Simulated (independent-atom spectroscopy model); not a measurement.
**Electron backscattering and penetration of BaAg₂SnSe₄**

Material: BaAg₂SnSe₄, density 5.88 g/cm³ (from a cell in the Crystallography Open Database). Monte Carlo simulation with 6000 electron tracks, free-atom Dirac elastic cross sections and the Joy-Luo stopping power; no straggling, secondaries or channelling.

Beam tilt 70° from the normal.

```csv
beam (keV),backscatter coefficient,mean exit energy / beam energy,depth holding 99 % of tracks (nm),median deposition depth (nm),radius holding 90 % of exits (nm)
3,0.61,0.79,74,16,46
30,0.64,0.85,2800,720,1500
50,0.64,0.85,6400,1700,3600
```

Run: 1.8 s of CPU time on 1 thread of Intel(R) Xeon(R) Processor @ 2.60GHz (shared host), peak memory 0.87 GiB.
